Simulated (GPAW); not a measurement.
Runs of GPAW 26.7.0 on Cd2SeS. The cell holds a slab with vacuum, 8 atoms: a = 4.298 Å, b = 4.298 Å, c = 26.438 Å, α = 90.00°, β = 90.00°, γ = 120.00°. 

```tsv
level	potentials or basis	gap on the mesh (eV)	largest force (eV/Å)	work function (eV)
vdW-DF-cx	GPAW PAW data sets (gpaw-data 1.2.1), pw	none	0.64	(b)
WC	PAW data sets generated in the run's folder for this functional, pw	none	0.75	6.89
revPBE	the program's PAW data sets (release 1.2.1) made for this functional, pw	none	0.75	6.79
RPBE	the program's PAW data sets (release 1.2.1) made for this functional, pw	none	0.75	6.80
BEEF-vdW	GPAW PAW data sets (gpaw-data 1.2.1), pw	none	0.68	7.16
PBEsol	PAW data sets generated in the run's folder for this functional, pw	none	0.75	(c)
PBE	GPAW PAW data sets (gpaw-data 1.2.1), pw	none	(a)	6.87
LDA	the program's PAW data sets (release 1.2.1) made for this functional, pw	none	0.87	7.07
```

Alike in all rows: task single point; no spin polarisation; cell the (0 0 1) slab of Cd2SeS, cut from the database cell, not relaxed; k mesh 7 × 7 × 1; cutoff (eV) 450; smearing fermi-dirac 0.05 eV.

Task: Fill in the values left out.

Result: (a) 0.74; (b) 6.97; (c) 6.90.

Caveats: the PAW data sets were made with another functional, which shifts forces and pressure a little (some runs).

A k mesh can miss the band edges, and the runs leave out spin-orbit coupling on Cd, Se.

A gap of «none» marks a metal or a gap under the smearing width.

Not every run made on this cell is shown here.

Timing: 8 timed runs behind this (inputs of 8 atoms) needed 3 to 14 min of wall time each (median 4.3 min), on one thread of Arm Neoverse V1. For example: LDA single point, 3 min; WC single point, 3.4 min; PBEsol single point, 4.1 min; RPBE single point, 4.4 min; BEEF-vdW single point, 5.5 min; vdW-DF-cx single point, 14 min. This isn't a like-for-like benchmark. The hosts were shared with other jobs, which can slow a run.
